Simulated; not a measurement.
# BaCo2As2 (I4/mmm): the volume at zero pressure

Aim: the volume at which the pressure of BaCo2As2 (I4/mmm) vanishes.

Program: an electronic-structure code. Level of theory: DFT PBE, scalar-relativistic, plane waves, PAW. These are calculated values, not measurements.

### Step 1. The starting structure

It takes space group I4/mmm (No. 139, tetragonal). Conventional cell: a = 4.002 Å, b = 4.002 Å, c = 12.391 Å, α = 90.00°, β = 90.00°, γ = 90.00°. Ba (site symmetry 4/mmm) has 8 As at 3.43 Å and 8 Co at 3.69 Å as nearest neighbours. Co (site symmetry -4m2) has 4 As at 2.31 Å as nearest neighbours. Around As (site symmetry 4mm) lie 4 Co at 2.31 Å.

Coordinates:

```cif
data_structure
_symmetry_space_group_name_H-M 'I4/mmm'
_symmetry_Int_Tables_number 139
_cell_length_a 4.0019
_cell_length_b 4.0019
_cell_length_c 12.3912
_cell_angle_alpha 90.000
_cell_angle_beta 90.000
_cell_angle_gamma 90.000
_cell_volume 198.45
loop_
_atom_site_label
_atom_site_type_symbol
_atom_site_symmetry_multiplicity
_atom_site_Wyckoff_symbol
_atom_site_fract_x
_atom_site_fract_y
_atom_site_fract_z
_atom_site_occupancy
Ba1 Ba 2 a 0.00000 0.00000 0.00000 1
Co1 Co 4 d 0.00000 0.50000 0.25000 1
As1 As 4 e 0.50000 0.50000 0.15708 1
```

The moments start at Co 1.50 μB.

### Step 2. First run, at the start cell

Input file input.yaml:

```yaml
crystal:
  lattice:
    - [-2.0009678431, 2.0009678431, 6.1956056272]
    - [2.0009678431, -2.0009678431, 6.1956056272]
    - [2.0009678431, 2.0009678431, -6.1956056272]
  atoms:
    - { symbol: Ba, position: [0.0, 0.0, 0.0] }
    - { symbol: Co, position: [0.75, 0.25, 0.5], spin: 1.5 }
    - { symbol: Co, position: [0.25, 0.75, 0.5], spin: 1.5 }
    - { symbol: As, position: [0.65708188, 0.65708188, 0.0] }
    - { symbol: As, position: [0.34291812, 0.34291812, 0.0] }
basis:
  ecutwfc: 420
  ecutrho_ratio: 4
kpoints:
  mp_grid: { grid: [14, 14, 14] }
hamiltonian:
  xc: pbe
scf:
  occupations: { method: gaussian, width: 0.05 }
output:
  forces: true
  stress: true
  eigenvalues: true
  populations: true
magnetization:
  spin_polarized: true
relax:
  f_tol: 0.01
  max_steps: 60
  cell: { stress_tol: 0.04 }
```

Launch:

```sh
$ dft run input.yaml --threads 8 --pin off --max-ram 22528MiB --backend cpu --events-out ev --progress --plain --runs-dir out
```

The program printed:

```text
Warning: RAYON_NUM_THREADS=8 ignored (pool sized by the plan → 8); use --threads N
basis.fft_grid_basis auto: the FFT boxes are laid along the combinations [[1, 0, 1], [0, 1, 1], [0, 0, 1]] of the cell's own vectors, 4.002, 4.002 and 6.811 Å long. The dense box has 27×27×48 points. Along the cell's own vectors, as sized, it would have 48×48×48, 3.16 times as many. Of the 16 symmetry operations that the crystal satisfies within crystal.symmetry.tolerance (time reversal apart; of a slab, those that keep its plane) the dense box along the cell's own vectors carries 16, and the one as laid loses 12 of those. basis.fft_grid_basis: typed keeps the cell's own vectors: state it where this run's energies or levels are differenced outside the engine with another run's, or held beside a run that keeps those vectors.
Engine: dft, x86_64-unknown-linux-gnu
Pseudopotentials: kind: paw
Pseudopotential: Ba, paw, valence charge 10, recommended cutoff 420 eV (normal), Ba.paw
Pseudopotential: Co, paw, valence charge 17, recommended cutoff 420 eV (normal), Co.paw
Pseudopotential: As, paw, valence charge 15, recommended cutoff 420 eV (normal), As.paw
Functional definition: PBE
  parameter kappa = 0.804
  parameter beta = 0.06672455060314922
  exchange = pbe_x(kappa = kappa, mu = beta*pi^2/3)
  correlation = pbe_c(beta = beta)
Crystal: 5 atoms, lattice volume = 99.226 Å³
Basis set: ecut = 420 eV, 1953 PW (Γ), FFT grids on a1+a3, a2+a3, a3, exchange–correlation on 54×54×96 points (8 copies of the dense FFT grid, shifted against one another)
Bands: 47, of which v1, the nominal top of the filled ones, is band 37 counted from 1 (36 counted from 0)
Symmetry: 16 space group operations
Space group: I4/mmm (ITA 139), of the structure as read, at distance tolerance 4.6e-5 Å
Magnetic group: BNS 139.531 (UNI 1191), of the structure as read, at distance tolerance 4.6e-5 Å
k-points: 244 of 2744
Non-local potential: Ba, projectors of the file, l = 0: 3, l = 1: 2, l = 2: 2, l = 3: 2
Non-local potential: Co, projectors of the file, l = 0: 3, l = 1: 2, l = 2: 3, l = 3: 1
Non-local potential: As, projectors of the file, l = 0: 2, l = 1: 2, l = 2: 3, l = 3: 1
PAW form: soft (Blöchl's): semilocal exchange-correlation on the pseudo side does not see the compensation charge
PAW one-centre angular grid: Ba, 194 points (default); XC on 64 Gauss nodes
PAW one-centre angular grid: Co, 590 points (default); XC on 64 Gauss nodes
PAW one-centre angular grid: As, 590 points (default); XC on 64 Gauss nodes
Initial density: superposition of atomic densities (chi_scale 0.1, normalization cell, long waves kept (reshape's long-wave potential 0.02 eV rms))
Starting moments: Σ|m| = 3 μB on 2 of 5 sites
Initial wavefunctions: pseudopotential atomic-orbital guess
Functional: x = pbe(κ = 0.804, μ = 0.2195149727645171), c = pbe(β = 0.06672455060314922)
SCF iter   1: F=—  HF=-25915.706278 eV  |F-HF|=—  |Δ(HF+E_count)|=         —  Δρ=2.78e-2 (↑2.65e-2 ↓2.78e-2)  dr2=6.68e0  dr2_m=2.59e-2  M=2.658 μB ∫|m|=2.933 μB  β_m=0.30  ethr=3.10e-3  ⟨swp⟩=9.0  Hψ=113126  notcnv=0  defer=166
Mixer restart at iter 1: flushing history
preconditioner: auto → Kerker (q_TF=auto, 2.598 Å⁻¹)  [metal: Δε(μ)=0.000 eV  Ē_g=8.264 eV  σ=0.050 eV  W_gap=0.00  n_scr=32 (ndim 8)  ℏωp=22.4 eV  f_vac=0.000  D(μ)=5.73/eV (n_scr^D=54)]
spin=Collinear: Kerker preconditioning applied to the charge; magnetization (m = ρ↑ − ρ↓) channel mixes plain (no charge-response kernel on spin).
SCF iter   2: F=—  HF=-25915.012252 eV  |F-HF|=—  |Δ(HF+E_count)|=   6.94e-1  Δρ=1.94e-2 (↑1.67e-2 ↓1.94e-2)  dr2=2.58e0  dr2_m=3.83e-2  M=2.531 μB ∫|m|=2.797 μB  β_m=0.41  ethr=3.10e-3  ⟨swp⟩=2.7  Hψ=30824  notcnv=0  defer=1778
SCF iter   3: F=—  HF=-25916.236101 eV  |F-HF|=—  |Δ(HF+E_count)|=    1.22e0  Δρ=1.96e-2 (↑1.33e-2 ↓1.96e-2)  dr2=7.04e-1  dr2_m=1.61e-1  M=2.163 μB ∫|m|=2.458 μB  β_m=0.41  ethr=3.10e-3  ⟨swp⟩=2.7  Hψ=32664  notcnv=0  defer=1781
SCF iter   4: F=—  HF=-25916.811885 eV  |F-HF|=—  |Δ(HF+E_count)|=   5.76e-1  Δρ=2.52e-2 (↑7.66e-3 ↓2.52e-2)  dr2=6.23e-1  dr2_m=2.00e-1  M=1.813 μB ∫|m|=2.106 μB  β_m=0.23  ethr=9.51e-4  ⟨swp⟩=2.6  Hψ=34274  notcnv=0  defer=1948
SCF iter   5: F=—  HF=-25917.148773 eV  |F-HF|=—  |Δ(HF+E_count)|=   3.37e-1  Δρ=1.78e-2 (↑1.78e-2 ↓7.29e-3)  dr2=1.02e-1  dr2_m=1.18e-1  M=1.554 μB ∫|m|=1.817 μB  β_m=0.54  ethr=8.41e-4  ⟨swp⟩=2.9  Hψ=35520  notcnv=0  defer=1947
SCF iter   6: F=—  HF=-25917.206365 eV  |F-HF|=—  |Δ(HF+E_count)|=         —  Δρ=1.21e-2 (↑1.21e-2 ↓2.31e-3)  dr2=8.10e-2  dr2_m=4.23e-2  M=1.140 μB ∫|m|=1.289 μB  β_m=0.54  ethr=1.38e-4  ⟨swp⟩=3.0  Hψ=46662  notcnv=0  defer=1936
Mixer restart at iter 6: flushing history
SCF iter   7: F=—  HF=-25917.205828 eV  |F-HF|=—  |Δ(HF+E_count)|=   5.38e-4  Δρ=5.85e-3 (↑2.02e-3 ↓5.85e-3)  dr2=7.72e-3  dr2_m=1.26e-2  M=1.141 μB ∫|m|=1.269 μB  β_m=0.60  ethr=1.09e-4  ⟨swp⟩=2.1  Hψ=42018  notcnv=0  defer=1936
SCF iter   8: F=—  HF=-25917.203242 eV  |F-HF|=—  |Δ(HF+E_count)|=   2.59e-3  Δρ=4.98e-3 (↑4.98e-3 ↓7.13e-4)  dr2=1.99e-2  dr2_m=4.75e-3  M=1.133 μB ∫|m|=1.253 μB  β_m=0.62  ethr=1.04e-5  ⟨swp⟩=2.8  Hψ=45029  notcnv=0  defer=1930
SCF iter   9: F=—  HF=-25917.200395 eV  |F-HF|=—  |Δ(HF+E_count)|=   2.85e-3  Δρ=1.31e-3 (↑6.45e-4 ↓1.31e-3)  dr2=2.55e-3  dr2_m=1.04e-4  M=1.131 μB ∫|m|=1.237 μB  β_m=0.81  ethr=1.04e-5  ⟨swp⟩=2.1  Hψ=47568  notcnv=0  defer=1918
SCF iter  10: F=—  HF=-25917.200728 eV  |F-HF|=—  |Δ(HF+E_count)|=   3.33e-4  Δρ=4.70e-4 (↑3.28e-4 ↓4.70e-4)  dr2=7.01e-4  dr2_m=4.82e-6  M=1.129 μB ∫|m|=1.232 μB  β_m=0.77  ethr=3.44e-6  ⟨swp⟩=1.9  Hψ=30981  notcnv=0  defer=1862
SCF iter  11: F=—  HF=-25917.200643 eV  |F-HF|=—  |Δ(HF+E_count)|=   8.51e-5  Δρ=8.17e-5 (↑5.43e-5 ↓8.17e-5)  dr2=5.01e-5  dr2_m=3.74e-7  M=1.129 μB ∫|m|=1.232 μB  β_m=0.69  ethr=9.47e-7  ⟨swp⟩=2.1  Hψ=33144  notcnv=0  defer=1857
SCF iter  12: F=—  HF=-25917.200633 eV  |F-HF|=—  |Δ(HF+E_count)|=   9.79e-6  Δρ=4.54e-5 (↑4.14e-5 ↓4.54e-5)  dr2=1.80e-5  dr2_m=4.05e-8  M=1.129 μB ∫|m|=1.232 μB  β_m=0.81  ethr=6.77e-8  ⟨swp⟩=2.0  Hψ=30111  notcnv=0  defer=1857
SCF iter  13: F=—  HF=-25917.200632 eV  |F-HF|=—  |Δ(HF+E_count)|=   8.70e-7  Δρ=1.55e-5 (↑1.55e-5 ↓9.93e-6)  dr2=7.30e-7  dr2_m=6.81e-8  M=1.129 μB ∫|m|=1.232 μB  β_m=0.91  ethr=2.43e-8  ⟨swp⟩=2.0  Hψ=32423  notcnv=0  defer=1857
SCF iter  14: F=—  HF=-25917.200632 eV  |F-HF|=—  |Δ(HF+E_count)|=   2.84e-8  Δρ=5.01e-6 (↑2.51e-6 ↓5.01e-6)  dr2=5.25e-8  dr2_m=4.07e-9  M=1.129 μB ∫|m|=1.232 μB  β_m=0.95  ethr=9.86e-10  ⟨swp⟩=2.0  Hψ=37350  notcnv=0  defer=1857
SCF iter  15: F=-25917.200632 eV  HF=-25917.200632 eV  |F-HF|=2.66e-8  |Δ(HF+E_count)|=   5.60e-9  Δρ=3.24e-6 (↑2.23e-6 ↓3.24e-6)  dr2=3.40e-8  dr2_m=2.65e-10  M=1.129 μB ∫|m|=1.232 μB  ethr=7.09e-11  ⟨swp⟩=12.2  Hψ=108766  notcnv=0
SCF 1 converged in 15 iterations: F = -25917.200632 eV  dr2 = 3.40e-8
relax step   1: F+E_penalty+E_count = -25917.20063195 eV  Δ(F+E_penalty+E_count) = +0.000e0 eV  max|allowed force component| = 5.377e-1 eV/Å  Δτ_max = 0.0000 Å  P = +1.292 GPa  Ω = 99.226 Å³  (15 SCF iters, dr2 threshold 1.00e-7 eV, accepted)
[... from here on, the SCF cycles and remarks between the steps are left out ...]
relax step   2: F+E_penalty+E_count = -25917.22288430 eV  Δ(F+E_penalty+E_count) = -2.225e-2 eV  max|allowed force component| = 1.313e-1 eV/Å  Δτ_max = 0.0396 Å  P = +0.829 GPa  Ω = 98.465 Å³  energy of the carried Pulay correction = +2.131e-4 eV  (9 SCF iters, dr2 threshold 5.00e-7 eV, accepted)
relax step   3: F+E_penalty+E_count = -25917.22781334 eV  Δ(F+E_penalty+E_count) = -4.929e-3 eV  max|allowed force component| = 3.131e-3 eV/Å  Δτ_max = 0.0078 Å  P = -0.004 GPa  Ω = 99.129 Å³  energy of the carried Pulay correction = +2.706e-5 eV  (10 SCF iters, dr2 threshold 5.00e-7 eV, accepted)
relax step   4: F+E_penalty+E_count = -25917.22865615 eV  Δ(F+E_penalty+E_count) = -8.428e-4 eV  max|allowed force component| = 1.895e-2 eV/Å  Δτ_max = 0.0016 Å  P = -0.124 GPa  Ω = 99.229 Å³  energy of the carried Pulay correction = -1.033e-6 eV  (8 SCF iters, dr2 threshold 1.90e-7 eV, accepted)
relax step   5: F+E_penalty+E_count = -25917.22885733 eV  Δ(F+E_penalty+E_count) = -2.012e-4 eV  max|allowed force component| = 6.221e-3 eV/Å  Δτ_max = 0.0000 Å  P = -0.045 GPa  Ω = 99.158 Å³  energy of the carried Pulay correction = +1.895e-5 eV  (8 SCF iters, dr2 threshold 7.87e-8 eV, accepted)
relax step   6: F+E_penalty+E_count = -25917.22887605 eV  Δ(F+E_penalty+E_count) = -1.872e-5 eV  max|allowed force component| = 1.904e-4 eV/Å  Δτ_max = 0.0002 Å  P = -0.001 GPa  Ω = 99.117 Å³  energy of the carried Pulay correction = +3.043e-5 eV  (9 SCF iters, dr2 threshold 5.61e-9 eV, accepted)
relax step   7: F+E_penalty+E_count = -25917.22894498 eV  Δ(F+E_penalty+E_count) = -6.894e-5 eV  max|allowed force component| = 1.244e-4 eV/Å  Δτ_max = 0.0000 Å  P = +0.002 GPa  Ω = 99.117 Å³  stress off target by 1.48e-2 GPa  SCF on the basis re-selected at this cell (its energy is not comparable with the rows above)  (10 SCF iters)
basis re-selected at this cell: Δ(F+E_penalty+E_count) = -6.894e-5 eV, ΔP = +0.003 GPa vs the last step (what re-selecting the basis moved, of the pressure what is left beyond the Pulay correction that the steps carried, after the strain that the cell walked since its last selection, with what the two solves' SCF thresholds leave and, on support functions, any second-order correction that the steps lacked; it is no measure of the basis error at this ecutwfc). This SCF's stress stands 1.48e-2 GPa from its target on what of the cell is left free (relax.cell.stress_tol is 4.00e-2 GPa) and its largest allowed force component is 1.24e-4 eV/Å (relax.f_tol is 1.00e-2 eV/Å): within both
SCF converged after 10 iterations
Magnetization: 0.9799 μB (37.4899 up, 36.5101 down)
Absolute magnetization: 1.0876 μB (∫|ρ↑−ρ↓|, with the PAW one-centre terms)
Spin contamination: 0.0254 ħ² per cell (⟨S²⟩ above its minimum at these occupations)
Per-site moments (μB) at R_I (Å): [(0.016430581505889125, 1.404296975287902), (0.47398913902852663, 0.9605382944879953), (0.47398913902852646, 0.9605382944879953), (-0.0015104250467249081, 0.9605382944879953), (-0.0015104250467249361, 0.9605382944879955)]
Free energy (F): -25917.228945 eV
Harris-Foulkes:  -25917.228945 eV  (|F-HF|=3.64e-12)
Internal energy: -25917.224774 eV  (E = F + TS)
E sigma→0 (E₀):  -25917.226859 eV
Entropy (-TS):   -0.004171 eV (-0.834 meV/atom)
Fermi energy:    12.767566 eV
--- Per-component energies (eV) ---
  E_band       = -1087.584590
  E_kinetic    = 1287.564494
  E_local      = -13817.650387  (includes V_loc(G=0)·N_el)
  E_nonlocal   = -365.231821
  E_hartree    = 6538.663236
  E_xc         = -645.880857
  E_vxc        = -706.604445  (∫ρ·V_xc dr)
  E_paw        = -11934.504622  (= ΣΔE_a)
  E_vpaw       = -562.989446  (= ΣTr[D̂ρ^β])
  E_aug_tail   = 0.000214  (compensation charges beyond the density's cutoff)
  E_ewald      = -6980.185030
  E_smearing   = -0.004171  (= −TS)
  E_closure    = -0.000000  (closes the sum)
  Σ components = -25917.228945   (vs F -25917.228945, Δ=0.00e0)
--- Forces (eV/Å), atoms counted from 1 ---
  atom   1  Ba     0.00000000     0.00000000     0.00000000
  atom   2  Co    -0.00000000     0.00000000     0.00000000
  atom   3  Co    -0.00000000     0.00000000     0.00000000
  atom   4  As     0.00000000     0.00000000    -0.00012437
  atom   5  As     0.00000000     0.00000000     0.00012437
  max |Σ_I F_I| component: 1.04e-17 eV/Å
--- Stress (GPa, compression-positive) ---
       -0.003947       0.000000      -0.000000
        0.000000      -0.003947      -0.000000
       -0.000000       0.000000       0.014751
  P = ⅓ Tr σ = 0.0023 GPa (0.023 kbar)
--- Band table (eV; the first three rows and the last of 488) ---
  k-point 0 ↑: bands = ["-82.2775", "-82.2697", "-45.7083", "-45.7083", "-45.6634", "-45.6634", "-45.3900", "-45.3805", "-22.8041", "-22.8041", "-22.8028", "-22.8028", "-22.8002", "-22.7982", "-22.7921", "-22.7917", "-22.7858", "-22.7839", "-15.3318", "-0.8638", "-0.3293", "-0.3293", "0.1932", "2.2507", "7.5254", "9.0257", "9.2318", "9.2318", "9.7420", "9.7454", "9.7454", "11.3289", "11.3611", "11.7758", "12.0180", "12.0180", "12.0849", "13.0090", "14.8890", "14.8890", "15.2192", "15.7500", "16.4298", "16.4511", "17.0306", "17.7832", "17.7832"]
[... 3 lines left out ...]
--- Relaxed structure (6 steps of the walk, 6 accepted, 1 SCFs on fresh bases) ---
  F+E_penalty+E_count = -25917.22894498 eV   max|allowed force component| = 1.244e-4 eV/Å   (the final SCF, on the basis selected at the relaxed cell)
  cell:  # Å, volume = 99.1166 Å³
    - [-1.9829240183252694, 1.9829240183252694, 6.30194285122902]
    - [1.9829240183252694, -1.9829240183252694, 6.30194285122902]
    - [1.9829240183252694, 1.9829240183252694, -6.30194285122902]
  atoms:
    - { symbol: Ba, position: [-5.917030257094303e-20, -5.917030257094296e-20, 4.992964590090862e-35] }
    - { symbol: Co, position: [0.7500000000000001, 0.24999999999999994, 0.5000000000000001] }
    - { symbol: Co, position: [0.24999999999999994, 0.7500000000000001, 0.5000000000000001] }
    - { symbol: As, position: [0.6531431349903266, 0.6531431349903266, -1.7129229634676776e-35] }
    - { symbol: As, position: [0.3468568650096734, 0.3468568650096734, -2.0239473284794984e-35] }
--- Löwdin populations: 5 sites ---
  site symbol       q [e]    m [muB]
     0     Ba      8.3573     0.0081
     1     Co     16.6166     0.4695
     2     Co     16.6166     0.4695
     3     As     15.7424     0.0210
     4     As     15.7424     0.0210
  spilling = 0.012495 (of n_electrons = 74.000000)
```

Wall time 4.9 min (8 threads of AMD EPYC (Zen 3), shared host); peak memory 1.8 GiB.

How the relaxation went:

| step | energy from step 1 (meV/atom) | largest force component (eV/Å) | pressure (GPa) | volume (Å³/atom) |
| --- | --- | --- | --- | --- |
| 1 | 0.0 | 0.538 | 1.29 | 19.845 |
| 2 | -4.5 | 0.131 | 0.83 | 19.693 |
| 3 | -5.4 | 0.003 | 0.00 | 19.826 |
| 4 | -5.6 | 0.019 | -0.12 | 19.846 |
| 5 | -5.6 | 0.006 | -0.05 | 19.832 |
| 6 | -5.6 | 0.000 | 0.00 | 19.823 |
| 7 | -5.7 | 0.000 | 0.00 | 19.823 |

Step 1 is the start. Step 7 repeats the geometry before it on a plane-wave basis chosen anew for the final cell, which leaves the energy as it was. The run keeps the 16 symmetry operations that it found, so it can't reach a distortion that breaks them.

In short: volume 19.823 Å³/atom, pressure 0.00 GPa, a metal on this mesh, moments in the atoms' spheres Co 0.47 μB.

### Step 3. Summary of results

```
              quantity                                                                       value
                volume                                                              19.823 Å³/atom
              pressure                                                                    0.00 GPa
     conventional cell  a = 3.966 Å, b = 3.966 Å, c = 12.604 Å, α = 90.00°, β = 90.00°, γ = 90.00°
       gap on the mesh                                                                none (metal)
moments in the spheres                                                                  Co 0.47 μB
```

What this shows: The volume went from 19.85 to 19.82 Å³/atom (-0.1 %), where 0.00 GPa is left. Only the order of the starting moments is followed; others weren't tried in this session.
